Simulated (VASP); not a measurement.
Runs of VASP 6.6.1 on ScF3. It takes space group Pm-3m (No. 221, cubic). Conventional cell: a = 4.012 Å, b = 4.012 Å, c = 4.012 Å, α = 90.00°, β = 90.00°, γ = 90.00°. Around Sc (site symmetry m-3m) lie 6 F at 2.01 Å. F (site symmetry 4/mmm) has 2 Sc at 2.01 Å as nearest neighbours. 

```csv
task,level,potentials or basis,cell,cutoff (eV),smearing,gap on the mesh (eV),pressure (GPa),relaxed volume (Å³/atom)
relaxation of cell and atoms,LDA,"VASP PAW LDA potentials, release 64 (Sc_sv, F)",relaxed,600,fermi-dirac 0.05 eV,6.34,0.0,(a)
relaxation of cell and atoms,PBEsol,"VASP PAW PBE potentials, release 64 (Sc_sv, F)",relaxed,600,fermi-dirac 0.05 eV,6.25,0.0,16.31
band structure,PBEsol,"VASP PAW PBE potentials, release 64 (Sc_sv, F)",as given,520,fermi-dirac 0.05 eV,6.30,-,-
single point,PBE,"VASP PAW PBE potentials, release 64 (Sc_sv, F)",as given,520,gaussian 0.011 eV,6.35,4.2,-
band structure,PBE,"VASP PAW PBE potentials, release 64 (Sc_sv, F)",as given,520,fermi-dirac 0.05 eV,6.35,4.2,-
relaxation of cell and atoms,RPBE,"VASP PAW PBE potentials, release 64 (Sc_sv, F)",relaxed,600,fermi-dirac 0.05 eV,6.01,0.0,17.38
band structure,RPBE,"VASP PAW PBE potentials, release 64 (Sc_sv, F)",as given,520,fermi-dirac 0.05 eV,(c),-,-
band structure,LDA,"VASP PAW LDA potentials, release 64 (Sc_sv, F)",as given,520,fermi-dirac 0.05 eV,(b),-,-
relaxation of cell and atoms,PBE,"VASP PAW PBE potentials, release 64 (Sc_sv, F)",relaxed,600,fermi-dirac 0.05 eV,6.13,0.0,16.84
```

Alike in all rows: no spin polarisation; k mesh 7 × 7 × 7.

**Question.** Estimate the missing entries.

**Answer.** (a) 15.77; (b) 6.21; (c) 6.41.

Caveats: an odd mesh through Γ misses points on the zone boundary, where band edges often lie (some runs); the PAW data sets were made with another functional, which shifts forces and pressure a little (some runs).

Timing: 9 timed runs behind this (inputs of 4 atoms) took 28 s to 3.2 min of wall time each (median 72 s), on one MPI rank of Intel Xeon Platinum 8488C (Sapphire Rapids). Of these: PBE single point, 28 s; RPBE cell relaxation, 50 s; PBEsol cell relaxation, 52 s; PBE cell relaxation, 78 s; PBE band structure, 2.6 min; PBEsol band structure, 3.2 min. Launch command: `mpirun -np 1 vasp_std > vasp.out`. Each time covers all that its run computed. The hosts were shared, so the times are rough.
